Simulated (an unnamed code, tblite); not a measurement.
## A script for Cu₂Se (GFN2-xTB)

These are simulated results from tblite 0.8.0, not measurements. The cell began as a measured structure and was relaxed with r2SCAN in plane waves (unnamed code). All runs are without spin polarisation.

The symmetry is F-43m (No. 216, cubic); a = 5.739 Å in the conventional setting, 15.75 Å³ an atom. Cu has 4 Cu at 2.49 Å and 4 Se at 2.49 Å; Cu has 4 Cu at 2.49 Å and 6 Se at 2.87 Å; Se has 10 Cu at 2.49–2.87 Å.

tblite solves periodic systems at the zone centre alone, so the script builds a cluster of 2×2×2 conventional cells (96 atoms), which folds in a coarse mesh of k points.

The script, run.py:

```python
import json
from ase import Atoms
from ase.build import make_supercell
from ase.units import Bohr, GPa, Hartree
from tblite.interface import Calculator

atoms = Atoms(['Cu', 'Cu', 'Se'],
              cell=[[0.0, 2.86965954, 2.86965954], [2.86965954, 0.0, 2.86965954], [2.86965954, 2.86965954, 0.0]],
              scaled_positions=[[0.25, 0.25, 0.25], [0.5, 0.5, 0.5], [0.0, 0.0, 0.0]],
              pbc=True)
cluster = make_supercell(atoms, [[-2, 2, 2], [-2, -2, 2], [2, -2, 2]])
calc = Calculator('GFN2-xTB', cluster.numbers, cluster.positions / Bohr, lattice=cluster.cell[:] / Bohr, periodic=cluster.pbc)
calc.set('temperature', 0.02 / Hartree)
calc.set('max-iter', 150)
res = calc.singlepoint()
levels = res.get('orbital-energies') * Hartree
nv = round(res.get('orbital-occupations').sum() / 2)
cells = len(cluster) // len(atoms)
out = {'energy_per_cell': res.get('energy') * Hartree / cells, 'homo': levels[nv - 1], 'lumo': levels[nv],
       'stress': (-res.get('virial') * Hartree / cluster.get_volume() / GPa).tolist(), 'charges': res.get('charges')[:len(atoms)].tolist(), 'electrons': 2 * nv / cells}
json.dump(out, open('results.json', 'w'))
for key, value in out.items():
    print(key, value)
```

Command: `python run.py`.

The log:

```
------------------------------------------------------------
  cycle        total energy    energy error   density error
------------------------------------------------------------
      1     -353.3257035482  -3.5395897E+02   1.9082958E-01
      2     -354.6833066719  -1.3576031E+00   1.0383702E-01
      3     -355.1166558241  -4.3334915E-01   4.7426580E-02
      4     -355.1614362485  -4.4780424E-02   1.2471583E-02
      5     -355.1740340421  -1.2597794E-02   2.4965466E-03
      6     -355.1748958975  -8.6185541E-04   3.0237546E-04
      7     -355.1748979683  -2.0707959E-06   1.5229652E-04
      8     -355.1749004791  -2.5108097E-06   2.3670244E-05
      9     -355.1749004827  -3.5514063E-09   1.4574456E-05
------------------------------------------------------------

energy_per_cell -302.0250413500149
homo -9.398579605612122
lumo -9.090499708361204
stress [[-6.548356028994451, -1.5802141759149912e-05, 1.5802141716808802e-05], [-1.5802141759164722e-05, -6.548356028994299, 1.5802141739784977e-05], [1.5802141716805404e-05, 1.5802141739833248e-05, -6.548356028994435]]
charges [0.45465520392658204, 0.43876645607371334, -0.8934459017578439]
electrons 28.0
```

The cycle table is in hartree for the whole cluster, and the lines after it are in eV (the energy for one cell). The printed stress is in GPa and positive in compression, and the pressure is its mean diagonal.

GFN2-xTB gives a gap of 0.31 eV. On the same cell, plane-wave PBE (unnamed code, 8×8×8 k points and the special points) gives no gap (an overlap of 0.17 eV at the points read) and r2SCAN no gap (an overlap of 0.16 eV at the points read); on shared hosts these took about 5.6 and 14 core-seconds on the 3-atom cell. It shows a gap where PBE has none, though the cluster may miss the k points where PBE's bands overlap. xTB was fitted to molecules, so gaps, charges and pressures of solids can be far off, and the gap also depends on the size of the cluster.

The same script was run on cells scaled at fixed shape and fractional coordinates:

```csv
volume (Å³/atom),energy (meV/atom),"pressure (GPa, positive in compression)",gap (eV)
13.86,-69.3,-5.62,0.58
14.81,-36.2,-5.90,0.87
15.75,0.0,-6.55,0.31
16.70,28.3,-4.72,0.00
17.64,59.8,-6.12,0.00
```

The minimum lies beyond the smallest of these volumes.

xTB was fitted mostly to molecules, and a small cluster samples few k points, so gaps, pressures and kinks along a curve can be far from a solid's.

Spin-orbit coupling is left out.
